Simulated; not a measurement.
# TaN: do the settings matter for the field gradients?

Cell: a structure deposited in the COD.

```cif
data_TaN
_symmetry_space_group_name_H-M 'P-62m'
_symmetry_Int_Tables_number 189
_cell_length_a 5.1960
_cell_length_b 5.1960
_cell_length_c 2.9110
_cell_angle_alpha 90.000
_cell_angle_beta 90.000
_cell_angle_gamma 120.000
loop_
_atom_site_label
_atom_site_type_symbol
_atom_site_symmetry_multiplicity
_atom_site_Wyckoff_symbol
_atom_site_fract_x
_atom_site_fract_y
_atom_site_fract_z
Ta1 Ta 2 d 0.3333 0.6667 0.5000
Ta3 Ta 1 a 0.0000 0.0000 0.0000
N N 3 f 0.3929 0.0000 0.0000
```

One atom of each set is listed.

Reference run. All values are calculated (DFT, PBE, plane waves and PAW, scalar-relativistic, collinear spin, 420 eV cutoff, Γ-centred 10×10×16 k-points, Fermi–Dirac smearing 0.05 eV), not measured. Start moments as typed (μB): 2 on each Ta, none on the rest.

Task: The input is changed as follows: `kpoints.mp_grid.grid`: [10, 10, 16] → [3, 3, 5]; `hamiltonian.xc`: pbe → revpbe. What happens to V_zz (10²¹ V/m²) and η?

Result: 

| site | V_zz reference | η reference | V_zz changed | η changed |
| --- | --- | --- | --- | --- |
| Ta1 | -19.81 | 0.00 | -19.99 | 0.00 |
| Ta3 | 13.70 | 0.00 | 12.90 | 0.00 |
| N | -1.43 | 0.32 | -1.35 | 0.29 |

The largest change of V_zz is on Ta3, from 13.70 to 12.90. In per cent, |V_zz| changes by -6 to +1 on Ta (all sites that start above 2). Its pressure is 8 GPa, against 5 GPa in the reference run. SCF iterations: 11 and 10. In the changed run the k-mesh is coarser than the standard one, so its values aren't converged ones.

On the reference run: At this cell the principal stresses reach 5 GPa in size with PBE, which can matter for small gradients. With no gap above 0.1 eV, as in a metal, the gradients can converge slowly in k. Without spin–orbit coupling the gradients at and beside Ta can be off by some per cent, at some sites by more. With these PAW files V_zz is typically within 2 to 3 % of all-electron values, but misses above 10 % occur on Ta. The start moments die out, and the run ends without spin.

Cost: of two timed runs behind this (inputs of 6 atoms), the shorter took 6 s of wall time and the longer 52 s, on one thread of AMD EPYC 9R14 (Zen 4). Launch command: `dft run input.yaml --threads 1 --pin off --max-ram 3072MiB --backend cpu --events-out ev --progress --plain --runs-dir out`. The hosts were shared, so the times are rough. The program was a development build.
